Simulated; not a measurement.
# Cu2SO4: the cost of one run

Computed with an electronic-structure code (DFT, PBE, plane-wave PAW, default files, scalar-relativistic, as far as a step names no other, unless a step's input says otherwise).

1 further run of the same task is left out (it didn't finish).

**1. Starting point**

It takes space group Fddd (No. 70, orthorhombic). Conventional cell: a = 4.606 Å, b = 10.871 Å, c = 15.014 Å, α = 90.00°, β = 90.00°, γ = 90.00°. Cu (site symmetry 2) has 2 O at 1.89 Å as nearest neighbours. S (site symmetry 222) has 4 O at 1.50 Å as nearest neighbours. O (site symmetry 1) has 1 S at 1.50 Å and 1 Cu at 1.89 Å as nearest neighbours.

As a file:

```xyz
14
Lattice="0.0000 5.4355 7.5068 2.3030 0.0000 7.5068 2.3030 5.4355 0.0000" Properties=species:S:1:pos:R:3 pbc="T T T"
Cu    1.1515    2.7177    6.7304
Cu    1.1515    2.7177    0.7764
Cu    2.3030    5.4355   12.0366
Cu    2.3030    5.4355    2.9770
S     3.4545    8.1532   11.2602
S     2.3030    5.4355    7.5068
O     4.3057    9.0041   12.1474
O     4.3057    7.3023   10.3730
O     2.6033    9.0041   10.3730
O     2.6033    7.3023   12.1474
O     1.4518    4.5845    6.6196
O     1.4518    6.2864    8.3940
O     3.1542    6.2864    6.6196
O     3.1542    4.5845    8.3940
```

**2. First run, atoms as given**

Contents of input.yaml:

```yaml
crystal:
  lattice:
    - [0.0, 5.435476, 7.506786]
    - [2.302996, 0.0, 7.506786]
    - [2.302996, 5.435476, 0.0]
  atoms:
    - { symbol: Cu, position: [0.448288, 0.448288, 0.051712] }
    - { symbol: Cu, position: [0.051712, 0.051712, 0.448288] }
    - { symbol: Cu, position: [0.801712, 0.801712, 0.198288] }
    - { symbol: Cu, position: [0.198288, 0.198288, 0.801712] }
    - { symbol: S, position: [0.75, 0.75, 0.75] }
    - { symbol: S, position: [0.5, 0.5, 0.5] }
    - { symbol: O, position: [0.702573, 0.915617, 0.953978] }
    - { symbol: O, position: [0.427832, 0.953978, 0.915617] }
    - { symbol: O, position: [0.953978, 0.427832, 0.702573] }
    - { symbol: O, position: [0.915617, 0.702573, 0.427832] }
    - { symbol: O, position: [0.547427, 0.334383, 0.296022] }
    - { symbol: O, position: [0.822168, 0.296022, 0.334383] }
    - { symbol: O, position: [0.334383, 0.547427, 0.822168] }
    - { symbol: O, position: [0.296022, 0.822168, 0.547427] }
kpoints:
  mp_grid: { grid: [6, 6, 6] }
scf:
  occupations: { method: fermi_dirac, width: 0.02 }
hamiltonian:
  xc: pbe
  pseudopotentials: { kind: paw }
output:
  forces: true
  stress: true
  populations: true
  efg:
    quadrupole_moments_barn: { Cu: -0.22, S: -0.0694, O: -0.02558 }
    contact_densities: true
```

On the command line:

```bash
dft run input.yaml --threads 1 --pin off --max-ram 2560MiB --backend cpu --events-out ev --progress --plain --runs-dir out
```

Q: Estimate wall time and peak memory on 1 thread of Arm Neoverse V1, shared host.

About 67 s, with a peak of 0.77 GiB.
